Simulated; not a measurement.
# CsFe2As2: the effect of fixed moment

CsFe2As2:

```
Cs As Fe
1.0
    -1.83584    1.83584    8.00644
     1.83584   -1.83584    8.00644
     1.83584    1.83584   -8.00644
Cs As Fe
1 2 2
Direct
  0.00000 0.00000 0.00000
  0.34437 0.34437 0.00000
  0.65563 0.65563 0.00000
  0.25000 0.75000 0.50000
  0.75000 0.25000 0.50000
```

The cell is a database's computed one.

Alike in all runs:

```yaml
Program: an electronic-structure code
Task: single point
Functional: PBE
Potentials_or_basis: built-in PAW
Cutoff: "420 eV (not typed: the program's choice for these potentials)"
k_mesh: 9 × 9 × 9
Occupations: fermi-dirac, width 0.05 eV
```

```csv
fixed moment,spin,starting moments,energy over the lowest run (meV/atom),pressure (GPa),largest force (eV/Å)
0,"collinear spin, program default start",-,33.6,-1.3,1.09
1.5,"collinear spin, ferromagnetic start","[0.0, 0.0, 0.0, 0.75, 0.75] μB",0.0,-0.7,0.83
3,"collinear spin, ferromagnetic start","[0.0, 0.0, 0.0, 1.5, 1.5] μB",9.2,1.3,0.12
4.5,"collinear spin, ferromagnetic start","[0.0, 0.0, 0.0, 2.25, 2.25] μB",87.1,4.3,0.65
6,"collinear spin, ferromagnetic start","[0.0, 0.0, 0.0, 3.0, 3.0] μB",?,?,?
7.5,"collinear spin, ferromagnetic start","[0.0, 0.0, 0.0, 3.75, 3.75] μB",365.7,12.2,1.35
9,"collinear spin, ferromagnetic start","[0.0, 0.0, 0.0, 4.5, 4.5] μB",751.2,17.7,2.16
12,"collinear spin, ferromagnetic start","[0.0, 0.0, 0.0, 6.0, 6.0] μB",2376.8,27.1,4.51
```

What does the run with fixed moment 6 give?

Energy over the lowest run 185.6 meV/atom; pressure 7.8 GPa; largest force 0.97 eV/Å.

Worked out: A parabola through the other rows of the energy over the lowest run, of slope 175 meV/atom per unit of fixed moment there, gives 144.9 meV/atom, against the run's 185.6. A parabola through the other rows of the pressure, of slope 2.47 GPa per unit of fixed moment there, gives 8.1 GPa, against the run's 7.8. A parabola through the other rows of the largest force, of slope 0.284 eV/Å per unit of fixed moment there, gives 0.79 eV/Å, against the run's 0.97.

Caveats: the total moment is fixed, so each spin has its own Fermi level; the thresholds are loose for stress; forces of over 1 eV/Å show positions far from the minimum, so gaps and moduli don't describe the material at rest (some runs).

Run times: 8 timed runs behind this (PBE single point; inputs of 5 atoms) needed 15 to 50 s of wall time each (median 32 s), on 2 threads of Arm Neoverse V1. Launch command: `dft run input.yaml --threads 2 --pin off --max-ram 5632MiB --backend cpu --events-out ev --progress --plain --runs-dir out`. The hosts were shared with other jobs. The program was a development build.
